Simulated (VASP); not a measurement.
A run of VASP 6.6.1 is set up as follows.

File INCAR:

```
SYSTEM = TaF3
PREC = Accurate
ENCUT = 600
EDIFF = 1E-6
ISMEAR = -1
SIGMA = 0.05
LREAL = .FALSE.
LASPH = .TRUE.
NELM = 60
ALGO = Normal
ISIF = 3
LWAVE = .FALSE.
LCHARG = .FALSE.
GGA = RE
IBRION = 2
NSW = 60
EDIFFG = -0.005
```

KPOINTS

```
regular mesh
0
G
  5 5 5
  0 0 0
```

The input POSCAR:

```
TaF3
1.0
    3.9012000000      0.0000000000      0.0000000000
    0.0000000000      3.9012000000      0.0000000000
    0.0000000000      0.0000000000      3.9012000000
Ta F
1 3
Direct
    0.0000000000      0.0000000000      0.0000000000
    0.0000000000      0.0000000000      0.5000000000
    0.0000000000      0.5000000000      0.0000000000
    0.5000000000      0.0000000000      0.0000000000
```

Potentials or basis: VASP PAW PBE potentials, release 64 (Ta_pv, F).

Launch:

```sh
$ cat potpaw_PBE.64/Ta_pv/POTCAR potpaw_PBE.64/F/POTCAR > POTCAR
$ mpirun -np 1 vasp_std > vasp.out
```

Q: Estimate the space group after relaxing (to 0.05 Å).

A: Pm-3m (No. 221).

Q: Predict the relaxed volume.

A: 17.90 Å³/atom.

Q: Estimate the band gap on the k mesh.

A: None (metal or under the smearing width).

Step by step:
| step | energy change (eV) | largest force (eV/Å) | pressure (GPa) | volume (Å³) |
| --- | --- | --- | --- | --- |
| 1 | 0.0000 | 0.0000 | 28.64 | 59.37 |
| 2 | -0.3213 | 0.0000 | -12.20 | 85.21 |
| 3 | -0.9174 | 0.0000 | -0.34 | 71.86 |
| 4 | -0.9177 | 0.0000 | 0.02 | 71.59 |

Caveat: the volume moved by over 15 % at a fixed basis, so the end points are rough; the PAW data sets were made with another functional, which shifts forces and pressure a little. Zero-point motion and thermal expansion aren't in these numbers.

The revPBE cell relaxation behind this (4 atoms in its input) took 24 s on one MPI rank of AMD EPYC 9R45 (Zen 5). The host was shared with other jobs, which can slow a run.
